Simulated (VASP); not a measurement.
Na3Sb: single point with PBE

The system is Na3Sb.

```
CELL_PARAMETERS angstrom
5.32068 0.00000 0.00000
-2.66034 4.60785 0.00000
0.00000 0.00000 9.47009
ATOMIC_POSITIONS crystal
Na 0.33333 0.66667 0.91720
Na 0.66667 0.33333 0.41720
Na 0.00000 0.00000 0.25000
Na 0.00000 0.00000 0.75000
Na 0.33333 0.66667 0.58280
Na 0.66667 0.33333 0.08280
Sb 0.66667 0.33333 0.75000
Sb 0.33333 0.66667 0.25000
```

The cell comes from a database or a generator and needn't be the stable form of this composition.

```json
{"Program": "VASP 6.6.1", "Task": "single point", "Functional": "PBE", "Potentials or basis": "VASP PAW PBE potentials, release 64 (Na_pv, Sb)", "Cutoff": "520 eV", "k mesh": "6 × 6 × 2", "Occupations": "gaussian, width 0.1 eV", "Spin": "no spin polarisation", "Dipole correction": "no", "Further INCAR settings": "ALGO = Fast; EDIFF = 1e-06; NBANDS = 36"}
```

| Quantity | Value |
| --- | --- |
| Pressure | 0.6 GPa |
| Band gap on the k mesh | 0.46 eV, direct |

Forces in eV/Å, atoms in the order of the input:
```
Na   0.000  0.000  0.003
Na   0.000  0.000  0.003
Na   0.000  0.000  0.000
Na   0.000  0.000  0.000
Na   0.000  0.000 -0.003
Na   0.000  0.000 -0.003
Sb   0.000  0.000  0.000
Sb   0.000  0.000  0.000
```

Stress tensor (GPa, compression positive):
```
0.66 0.00 0.00
0.00 0.66 0.00
0.00 0.00 0.55
```

Levels at points of the mesh, in eV from the valence-band top:
```tsv
k point	band 24	band 25	band 26	band 27	band 28	band 29
(0.00, 0.00, 0.00)	-0.16	0.00	0.00	0.46	1.94	3.73
(0.50, 0.00, 0.00)	-0.73	-0.70	-0.31	1.83	1.89	2.25
(0.00, 0.00, 0.50)	-0.08	-0.08	-0.08	1.76	1.76	3.60
(0.50, 0.00, 0.50)	-0.71	-0.52	-0.52	1.47	1.47	2.90
```

It took 2 min on 1 thread of Intel(R) Xeon(R) Platinum 8559C (Emerald Rapids), with other jobs on the host, peak memory 0.37 GiB.

Caveat: spin-orbit coupling is left out, which moves the levels of the heavy elements. A hybrid or GW would open this gap; PBE tends to underestimate it.
